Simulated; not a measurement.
## CsI: convergence with scf exx energy threshold

CsI:

```
CELL_PARAMETERS angstrom
4.56670 0.00000 0.00000
0.00000 4.56670 0.00000
0.00000 0.00000 4.56670
ATOMIC_POSITIONS crystal
Cs 0.00000 0.00000 0.00000
I 0.50000 0.50000 0.50000
```

```yaml
Program: an electronic-structure code
Task: convergence study
Functional: HSE06
Potentials_or_basis: built-in PAW
Cutoff: "420 eV (not typed: the program's choice for these potentials)"
k_mesh: 3 × 3 × 3
Occupations: fermi-dirac, width 0.05 eV
Spin: no spin polarisation
```

These are the settings of the first run; the series varies scf exx energy threshold, with any setting tied to it.

Hardware: 2 threads of Intel(R) Xeon(R) Processor @ 2.50GHz (Skylake/Cascade Lake) (shared host).

```tsv
scf exx energy threshold	energy less the tightest run, at zero smearing (meV/atom)	SCF cycles	CPU time (s)	peak memory (GiB)
0.01	0.00	9	45	0.8
0.001	0.00	9	46	0.8
0.0001	0.00	9	45	0.8
1e-05	0.00	9	50	0.8
1e-06	0.00	10	51	0.8
1e-07	0.00	11	51	0.79
```

Against the tightest run, the energy stays within 1 meV/atom from 0.01 on. The tightest run that finished is the yardstick and may itself not be fully converged.

Caveat, for the tightest run too: the k mesh is coarse (spacing up to 0.46 Å⁻¹), so the values aren't converged, least of all with exact exchange.
